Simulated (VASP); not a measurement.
Runs of VASP 6.6.1 on Te2Pd (Merenskyite). Symmetry: P-3m1, No. 164, trigonal system. Conventional cell: a = 4.037 Å, b = 4.037 Å, c = 5.126 Å, α = 90.00°, β = 90.00°, γ = 120.00°. Te (site symmetry 3m) has 3 Pd at 2.66 Å as nearest neighbours. Pd (site symmetry -3m) has 6 Te at 2.66 Å as nearest neighbours. 

```csv
task,level,potentials or basis,spin,cell,k mesh,cutoff (eV),gap on the mesh (eV),pressure (GPa),relaxed volume (Å³/atom),largest force (eV/Å)
relaxation of cell and atoms,PBEsol,"VASP PAW PBE potentials, release 64 (Te, Pd)",off,relaxed,8 × 8 × 5,600,none,0.0,23.90,-
relaxation of cell and atoms,LDA,"VASP PAW LDA potentials, release 64 (Te, Pd)",off,relaxed,8 × 8 × 5,600,none,0.0,(b),-
band structure,PBEsol,"VASP PAW PBE potentials, release 64 (Te, Pd)",off,as given,8 × 8 × 5,520,-,2.4,-,0.72
band structure,LDA,"VASP PAW LDA potentials, release 64 (Te, Pd)",off,as given,8 × 8 × 5,520,-,0.5,-,(a)
relaxation of cell and atoms,PBE,"VASP PAW PBE potentials, release 64 (Te, Pd)",off,relaxed,8 × 8 × 5,600,none,0.0,25.27,-
```

Alike in all rows: smearing fermi-dirac 0.05 eV.

Problem. Fill in the values left out.

Solution. (a) 0.59; (b) 23.41.

Caveats: the PAW data sets were made with another functional, which shifts forces and pressure a little (some runs); spin-orbit coupling is left out, which moves the levels of the heavy elements (some runs); the cell's inner coordinates are idealised or old, which leaves forces on the atoms (some runs).

A k mesh can miss the band edges, and the runs leave out spin-orbit coupling on Pd, Te.

A gap of «none» marks a metal or a gap under the smearing width.

Wall times with 3 atoms in the input: PBEsol band structure, 62 s; LDA band structure, 88 s; PBE cell relaxation, 3.4 min; LDA cell relaxation, 3.7 min; PBEsol cell relaxation, 3.9 min. They ran on one MPI rank of AMD EPYC 9R14 (Zen 4). Launch command: `mpirun -np 1 vasp_std > vasp.out`. Each time covers all that its run computed. The hosts were shared with other jobs.
